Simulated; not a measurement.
A 10-atom cell of BaPbO3 started from a crystallographic database at its r2SCAN geometry, run at 2 levels of theory. Spin-unpolarised throughout; all numbers are computed.

The HSE06 input:
```yaml
crystal:
  lattice:
    - [-3.0230570602, 4.2678844138, 3.05892452]
    - [3.0230570602, -4.2678844138, 3.05892452]
    - [3.0230570602, 4.2678844138, -3.05892452]
  atoms:
    - { symbol: Ba, position: [0.2453060446, 0.9953060446, 0.25] }
    - { symbol: Ba, position: [0.7546939554, 0.0046939554, 0.75] }
    - { symbol: Pb, position: [0.5, 0.5, 0.0] }
    - { symbol: Pb, position: [0.0, 0.5, 0.5] }
    - { symbol: O, position: [0.2139417862, 0.5, 0.2139417862] }
    - { symbol: O, position: [0.7860582138, 0.0, 0.2860582138] }
    - { symbol: O, position: [0.7860582138, 0.5, 0.7860582138] }
    - { symbol: O, position: [0.2139417862, 0.0, 0.7139417862] }
    - { symbol: O, position: [0.685174614, 0.435174614, 0.25] }
    - { symbol: O, position: [0.314825386, 0.564825386, 0.75] }
kpoints:
  mp_grid: { grid: [4, 4, 4] }
  band_path:
    path:
      - [0.0, 0.0, 0.0]
      - [0.5, -0.5, 0.5]
      - [0.3754317264, -0.3754317264, 0.6245682736]
      - [-0.3754317264, 0.3754317264, 0.3754317264]
      - [0.3784257859, 0.3784257859, -0.3784257859]
      - [0.6215742141, -0.3784257859, 0.3784257859]
      - [0.0, 0.5, 0.0]
      - [0.25, 0.25, 0.25]
      - [0.5, 0.0, 0.0]
      - [-0.015625, 0.015625, -0.015625]
    npoints: 1
hamiltonian:
  xc: hse06
scf:
  occupations: { method: fixed }
  n_extra_bands: 6
output:
  forces: true
  stress: true
  eigenvalues: true
```

Main results, then, where recorded, the levels near the gap in eV from the Fermi energy (columns number the bands from 0), one row a point of the path (Γ, X, F₀, Σ₀, Λ₀, G₀, R, W, S, Γ–X (0.03)):
```
Crystal: 10 atoms, lattice volume = 157.866 Å³
Symmetry: 8 space group operations
Space group: Imma (ITA 74)
```
```
Basis set: ecut = 420 eV, 3115 PW (Γ)
k-points: 18 of 64
Exchange kernel: α = 0.2500, screened, ω = 0.2079 Å⁻¹, Wigner–Seitz truncation, v(0) = 1046.6783 eV·Å³, q-mesh 4×4×4
hybrid outer 1: dexx = +5.274e-2 eV, tail = 8.68e-5 eV
hybrid outer 2: dexx = +1.013e-6 eV, tail = 1.98e-8 eV, Δε = 2.79e-3 eV, ΔF = 3.33e-3 eV/Å
hybrid SCF converged: 2 outer / 14 inner (+6 warm-up)
Free energy (F): -39133.637080 eV
Fermi energy:    8.164666 eV
--- Forces (eV/Å), atoms counted from 1 ---
  atom   1  Ba      0.00000      0.00000    -0.02335
  atom   2  Ba      0.00000      0.00000      0.02335
  atom   3  Pb      0.00000      0.00000      0.00000
  atom   4  Pb      0.00000      0.00000      0.00000
  atom   5  O       0.00000      0.01849      0.00000
  atom   6  O       0.00000    -0.01849      0.00000
  atom   7  O       0.00000    -0.01849      0.00000
  atom   8  O       0.00000      0.01849      0.00000
  atom   9  O       0.00000      0.00000      0.01009
  atom  10  O       0.00000      0.00000    -0.01009
--- Stress (GPa, compression-positive) ---
       -1.700698       0.000000       0.000000
        0.000000      -1.820997       0.000000
        0.000000       0.000000      -2.095686
  P = ⅓ Tr σ = -1.8725 GPa (-18.725 kbar)
```
```tsv
band_39	band_40	band_41	band_42	band_43	band_44
-0.593	-0.086	0.000	0.500	6.060	6.377
-1.039	-0.487	-0.006	4.105	6.273	7.934
-0.974	-0.736	-0.388	4.421	5.123	8.072
-0.974	-0.736	-0.388	4.421	5.123	8.072
-0.992	-0.759	-0.282	4.403	5.098	8.050
-0.992	-0.759	-0.282	4.403	5.098	8.050
-1.069	-0.344	-0.062	4.220	6.257	7.582
-0.865	-0.611	-0.611	4.865	4.865	8.343
-0.694	-0.596	-0.555	3.696	3.765	7.712
-0.592	-0.092	0.000	0.505	6.064	6.378
```

The HSE06 gap is direct at Γ: 0.50 eV.

DDH-PBE0. Against the first input these blocks differ (the band path and keys that only write files left aside):
```yaml
crystal:
  # lattice and atoms as above
  host: atoms
hamiltonian:
  xc:
    exchange: pbe
    correlation: pbe
    exx: { coeff: inverse_dielectric }
```

```
ε∞ on k-mesh 4×4×4 of a primitive cell: xx 8.1778, yy 8.0538, zz 8.1222; 3/Tr ε∞, of that cell with its empty space = 0.12318430786045924
Basis set: ecut = 420 eV, 3115 PW (Γ)
k-points: 18 of 64
hybrid outer 1: dexx = +1.028e-2 eV, tail = 6.29e-6 eV
hybrid outer 2: dexx = +7.206e-8 eV, tail = 8.58e-9 eV, Δε = 8.70e-4 eV, ΔF = 9.56e-4 eV/Å
hybrid SCF converged: 2 outer / 11 inner (+6 warm-up)
Free energy (F): -39122.067147 eV
Fermi energy:    8.391202 eV
--- Forces (eV/Å), atoms counted from 1 ---
  atom   1  Ba      0.00000      0.00000    -0.01691
  atom   2  Ba      0.00000      0.00000      0.01691
  atom   3  Pb      0.00000      0.00000      0.00000
  atom   4  Pb      0.00000      0.00000      0.00000
  atom   5  O       0.00000    -0.04769      0.00000
  atom   6  O       0.00000      0.04769      0.00000
  atom   7  O       0.00000      0.04769      0.00000
  atom   8  O       0.00000    -0.04769      0.00000
  atom   9  O       0.00000      0.00000    -0.06246
  atom  10  O       0.00000      0.00000      0.06246
--- Stress (GPa, compression-positive) ---
        1.071038       0.000000       0.000000
        0.000000       1.083526       0.000000
        0.000000       0.000000       0.943527
  P = ⅓ Tr σ = 1.0327 GPa (10.327 kbar)
```
```tsv
band_39	band_40	band_41	band_42	band_43	band_44
-0.397	-0.099	0.000	0.611	5.795	6.101
-0.846	-0.291	-0.012	3.871	5.881	7.626
-0.783	-0.583	-0.304	4.157	4.813	7.761
-0.783	-0.583	-0.304	4.157	4.813	7.761
-0.808	-0.627	-0.190	4.141	4.790	7.740
-0.808	-0.627	-0.190	4.141	4.790	7.740
-0.859	-0.176	-0.075	3.986	5.864	7.290
-0.736	-0.463	-0.463	4.576	4.576	8.027
-0.558	-0.454	-0.399	3.452	3.518	7.413
-0.396	-0.105	0.000	0.615	5.798	6.102
```

With DDH-PBE0 the gap is 0.61 eV and direct, at Γ. The mean pressure at these positions is +1.0 GPa, compression counted positive. (The program warns that its thresholds are loose for a hybrid's stress.)

Totals of different functionals can't be compared.

Spin-orbit coupling is left out; in compounds of Pb, Bi, Tl or Hg it can lower a gap by up to about 1 eV, split its edges or invert the bands.

The meshes of the hybrids are coarse, so their gaps aren't converged to the digits shown.

Timing: 6 timed runs behind this (inputs of 10 atoms; 1 unconverged or failed) lasted 11 s to 5.8 min of wall time each (median 1.9 min), on 4 threads of Arm Neoverse V2. For example: PBE band structure, 11 s; PBE relaxation, 44 s; r2SCAN relaxation, 54 s; HSE06 single point, 2.9 min. Launch command: `dft run input.yaml --threads 4 --pin off --max-ram 7372MiB --backend cpu --events-out ev --progress --plain --runs-dir out`. This isn't a like-for-like benchmark. The machines were shared, so the times are rough. The program was a development build.
